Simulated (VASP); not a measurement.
A run of VASP 6.6.1 is set up as follows.

File POSCAR:

```
TlCl
1.0
    3.8340000000      0.0000000000      0.0000000000
    0.0000000000      3.8340000000      0.0000000000
    0.0000000000      0.0000000000      3.8340000000
Tl Cl
1 1
Direct
    0.0000000000      0.0000000000      0.0000000000
    0.5000000000      0.5000000000      0.5000000000
```

Contents of INCAR.step1:

```
SYSTEM = TlCl
  PREC = Accurate
  ENCUT = 600
  EDIFF = 1E-5
  ISMEAR = -1
  SIGMA = 0.05
  LREAL = .False.
  LASPH = .True.
  NELM = 80
  ALGO = Normal
  LWAVE = .True.
  LCHARG = .False.
  GGA = PE
```

INCAR.step2

```
SYSTEM = TlCl
  PREC = Accurate
  ENCUT = 600
  EDIFF = 1E-6
  ISMEAR = -1
  SIGMA = 0.05
  LREAL = .False.
  LASPH = .True.
  NELM = 80
  ALGO = Normal
  ISIF = 3
  LWAVE = .False.
  LCHARG = .False.
  GGA = B3
  LHFCALC = .True.
  AEXX = 0.2
  AGGAX = 0.72
  AGGAC = 0.81
  ALDAC = 0.19
  PRECFOCK = Fast
  HFRCUT = -1
  IBRION = 2
  NSW = 60
  EDIFFG = -0.01
  ISTART = 1
```

Contents of KPOINTS:

```
Automatic mesh
0
Gamma
  4 4 4
  0 0 0
```

Potentials or basis: VASP PAW PBE potentials, release 64 (Tl_d, Cl).

Launch:

```console
$ cat potpaw_PBE.64/Tl_d/POTCAR potpaw_PBE.64/Cl/POTCAR > POTCAR
$ cp INCAR.step1 INCAR
$ mpirun -np 1 vasp_std > vasp.out
$ cp INCAR.step2 INCAR
$ mpirun -np 1 vasp_std > vasp.out
```

(1) Estimate the space group after relaxing (to 0.05 Å).

(2) Estimate the relaxed cell.

(3) Predict the band gap on the k mesh.

(4) Predict the relaxed volume.

## Answers

(1) Pm-3m (No. 221).

(2) a = 3.979 Å, b = 3.979 Å, c = 3.979 Å, α = 90.00°, β = 90.00°, γ = 90.00°.

(3) 3.58 eV, direct.

(4) 31.49 Å³/atom.

Caveat: the PAW data sets were made with another functional, which shifts forces and pressure a little; spin-orbit coupling is left out, which as a rule narrows the gap of such compounds by several tenths of an eV; the volume moved by +12 % from the deposited cell, more than functionals usually miss.

Run time: the B3LYP cell relaxation behind this (2 atoms in its input) needed 21 min of wall time on one MPI rank of Intel Xeon Platinum 8259CL (Skylake/Cascade Lake). The host was shared with other jobs, which can slow a run.
